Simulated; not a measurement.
# From the elastic tensor of AlN at 15 GPa (stress–strain coefficients) to moduli and sound speeds

The calculation used DFT PBE, scalar-relativistic, plane waves, PAW. Cutoff 420 eV, 12×12×6 k-points (Γ-centred), fixed occupations. No spin polarisation.

It takes space group P6_3mc (No. 186, hexagonal). Conventional cell: a = 3.065 Å, b = 3.065 Å, c = 4.889 Å, α = 90.00°, β = 90.00°, γ = 120.00°. Al (site symmetry 3m) has 4 N at 1.86 to 1.87 Å as nearest neighbours. N (site symmetry 3m) is surrounded by 4 Al at 1.86 to 1.87 Å.

At this pressure the crystal is close to a known change of phase.

Relaxed-ion constants (GPa, on the Cartesian axes of the calculation):
```
431.4 187.7 154.3   0.0   0.0   0.0
187.7 431.4 154.3   0.0   0.0   0.0
154.2 154.2 392.7   0.0   0.0   0.0
  0.0   0.0   0.0 115.4   0.0   0.0
  0.0   0.0   0.0   0.0 115.4   0.0
  0.0   0.0   0.0   0.0   0.0 121.8
```

Density 3.423 g/cm³; 4 atoms in 39.77 Å³.

The values that follow are for a polycrystal of randomly turned grains, by Hill's mean where one number stands.

With S = C⁻¹: B_V = (C11+C22+C33+2(C12+C13+C23))/9, G_V = (C11+C22+C33−C12−C13−C23+3(C44+C55+C66))/15, 1/B_R = S11+S22+S33+2(S12+S13+S23), 15/G_R = 4(S11+S22+S33−S12−S13−S23)+3(S44+S55+S66); Hill is their mean. Then v_l = √((B+4G/3)/ρ), v_t = √(G/ρ), v_m = [(2/v_t³+1/v_l³)/3]^(−1/3) and Θ = (ħ/k_B)·v_m·(6π²n/V)^(1/3) for n atoms in the volume V; E = 9BG/(3B+G), ν = (3B−2G)/(2(3B+G)) and A^U = 5G_V/G_R + B_V/B_R − 6.

* Bulk modulus, Voigt / Reuss / Hill: 249.8 / 248.3 / 249.0 GPa
* Shear modulus, Voigt / Reuss / Hill: 121.2 / 120.7 / 120.9 GPa
* Young's modulus: 312 GPa
* Poisson ratio: 0.291
* Pugh ratio B/G: 2.06
* Universal anisotropy index: 0.02
* Longitudinal and transverse sound speeds: 10949 and 5945 m/s
* Debye temperature from the mean sound speed: 918 K

Cost: 1 run of about 4.2 core-minutes, on Intel Xeon Platinum 8259CL (Skylake/Cascade Lake) (shared hosts).

Wurtzite AlN at this pressure resists volume change about twice as strongly as shear, as expected for a polar-covalent tetrahedral network: compression must shorten stiff Al–N bonds, whereas shear can be taken up largely by bending bond angles. Pressure generally widens this gap in tetrahedral semiconductors, which probably contributes to the B/G of 2.06. That ratio should not be read as ductility, since plasticity in AlN is limited by directional bonding and dislocation mobility, which elastic constants do not capture.

The anisotropy index of 0.02 reflects similar shear constants, yet C33 remains clearly below C11. The axial ratio is below the ideal wurtzite value, and the softer c axis suggests that strain along it is partly relieved by displacement of the Al and N sublattices against each other.

The tensor satisfies the elastic stability criteria for a hexagonal crystal, so the lattice withstands small homogeneous strains. This does not make wurtzite the ground state here, because the reconstructive transition to rocksalt is governed by relative enthalpy and need not await an elastic instability.
